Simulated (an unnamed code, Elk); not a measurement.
## What DFT gives for BeS (F-43m)

The conventional cell has a = 4.838 Å, b = 4.838 Å, c = 4.838 Å, α = 90.00°, β = 90.00°, γ = 90.00°. Be (atom 1) has 4 S at 2.09 Å as nearest neighbours. S (atom 2) has 4 Be at 2.09 Å as nearest neighbours.

The unnamed code runs use the cell relaxed by PAW under their functional, Elk runs the cell as listed.

(1) What are its gap and electron mass? (PBEsol, all-electron LAPW in the unnamed code, scalar-relativistic; a = 4.838 Å; k mesh 8×8×8, fixed occupations, basis error target 1 meV/atom)

(2) How far does TB-mBJ open the gap? (TB-mBJ, all-electron APW+lo in Elk 11.2.3 with local patches, scalar-relativistic; a = 4.850 Å; k mesh 16×16×16, Fermi-Dirac smearing of 0.027 eV, RKmax 7.5; semilocal: PBEsol on 16×16×16)

(3) How stiff is it? (PBEsol, all-electron LAPW in the unnamed code, scalar-relativistic; a = 4.838 Å; k mesh 8×8×8, strains of ±0.005, fixed occupations, basis error target 0.5 meV/atom)

Results:

(1) Kohn-Sham band edges (the gap between refined extrema, the direct gap on the fine mesh): gap = 2.91 eV, least direct gap = 5.57 eV, electron conductivity mass = 0.357 mₑ, ε∞ without local fields (PAW) = 5.89.

(2) Kohn-Sham gaps on a k mesh: semilocal gap = 2.93 eV, TB-mBJ gap = 4.14 eV, c = 1.22.

(3) Elastic moduli (Hill averages, relaxed ions; θ_D from sound speeds over directions): B = 96.9 GPa, G = 66.5 GPa, C11 = 160 GPa, C44 = 83.1 GPa, ν = 0.221, θ_D = 711 K.

Known limits: semilocal gaps are low, and light masses and ε∞ follow the gap (band edges); an audit marked the listed cell as up to 0.3 per cent off later refinements (TB-mBJ); TB-mBJ has no energy functional, levels alone carry meaning (TB-mBJ); constants at zero field, no piezoelectric stiffening (moduli).

Cost (inputs of 2 atoms), wall time on one thread of various Arm Neoverse and Intel Xeon processors: PBEsol band structure in the unnamed code (2 runs), 21 to 23 s each; PBEsol elastic-constant run in the unnamed code, 56 s. The hosts were shared with other jobs. The unnamed code was a development build.
